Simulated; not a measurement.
Relaxed (100) slab cut from AlGaP$_{2}$ (space group P-4m2 (No. 115)); the slab's formula is Al4Ga3P7, its outer planes AlP (top) and AlP (bottom):

```yaml
crystal:
  lattice:
    - [3.89608, 0.00000, 0.00000]
    - [0.00000, 5.50200, 0.00000]
    - [0.00000, 0.00000, 26.68823]
  atoms:
    - { symbol: Al, position: [0.50000, 0.44145, 0.29700] }
    - { symbol: P, position: [0.00000, 0.23767, 0.27351] }
    - { symbol: Ga, position: [0.00000, 0.01688, 0.35095] }
    - { symbol: P, position: [0.50000, 0.76463, 0.35425] }
    - { symbol: Al, position: [0.50000, 0.51322, 0.42757] }
    - { symbol: P, position: [0.00000, 0.26221, 0.42625] }
    - { symbol: Ga, position: [0.00000, 0.01537, 0.50000] }
    - { symbol: P, position: [0.50000, 0.76373, 0.50000] }
    - { symbol: Al, position: [0.50000, 0.51322, 0.57243] }
    - { symbol: P, position: [0.00000, 0.26221, 0.57375] }
    - { symbol: Ga, position: [0.00000, 0.01687, 0.64905] }
    - { symbol: P, position: [0.50000, 0.76462, 0.64575] }
    - { symbol: Al, position: [0.50000, 0.44144, 0.70300] }
    - { symbol: P, position: [0.00000, 0.23766, 0.72649] }
```

Level of theory: DFT PBE, scalar-relativistic, plane waves, PAW. Settings: cutoff 420 eV, Γ-centred mesh 7×5×1 on the computed 14-atom cell, Gaussian smearing of 0.05 eV; no spin polarisation. The cell repeats along c with a dipole correction in the vacuum.

The potential is the smooth part; its values at the atoms depend on the PAW datasets.

(1) How does the plane-averaged electrostatic potential energy of an electron run along c, counted from the top of the valence band?

Results:

(1) z (Å), V (eV) and a bar:
```
     2.37       5.48 ##############################
     2.67       5.48 ##############################
     2.97       5.48 ##############################
     3.26       5.48 ##############################
     3.56       5.48 ##############################
     3.85       5.48 ##############################
     4.15       5.48 ##############################
     4.45       5.47 ##############################
     4.74       5.46 ##############################
     5.04       5.44 ##############################
     5.34       5.38 ##############################
     5.63       5.26 #############################
     5.93       4.97 #############################
     6.23       4.32 ###########################
     6.52       2.85 #######################
     6.82      -0.10 ################
     7.12      -3.27 ########
     7.41      -4.74 #####
     7.71      -3.60 #######
     8.01      -1.53 #############
     8.30      -0.88 ##############
     8.60      -1.68 ############
     8.90      -3.74 #######
     9.19      -6.09 #
     9.49      -6.62
     9.79      -4.78 #####
    10.08      -1.36 #############
    10.38       0.64 ##################
    10.68      -0.68 ###############
    10.97      -3.71 #######
    11.27      -5.49 ###
    11.56      -5.24 ###
    11.86      -3.10 #########
    12.16      -0.34 ################
    12.45       0.30 #################
    12.75      -2.09 ###########
    13.05      -5.17 ####
    13.34      -6.40 #
    13.64      -5.17 ####
    13.94      -2.09 ###########
    14.23       0.30 #################
    14.53      -0.34 ################
    14.83      -3.10 #########
    15.12      -5.24 ###
    15.42      -5.49 ###
    15.72      -3.71 #######
    16.01      -0.68 ###############
    16.31       0.64 ##################
    16.61      -1.36 #############
    16.90      -4.78 #####
    17.20      -6.61
    17.50      -6.09 #
    17.79      -3.74 #######
    18.09      -1.68 ############
    18.39      -0.88 ##############
    18.68      -1.53 #############
    18.98      -3.60 #######
    19.27      -4.74 #####
    19.57      -3.26 ########
    19.87      -0.10 ################
    20.16       2.85 #######################
    20.46       4.32 ###########################
    20.76       4.98 #############################
    21.05       5.26 #############################
    21.35       5.39 ##############################
    21.65       5.44 ##############################
    21.94       5.46 ##############################
    22.24       5.47 ##############################
    22.54       5.48 ##############################
    22.83       5.48 ##############################
    23.13       5.48 ##############################
    23.43       5.48 ##############################
    23.72       5.48 ##############################
    24.02       5.48 ##############################
    24.32       5.48 ##############################
```

The vacuum level lies 5.48 eV above the top of the valence band.

Cost: 1 run of about 6.1 core-minutes, on Oxide Virtual Turin-like Processor (Zen 5) (shared hosts).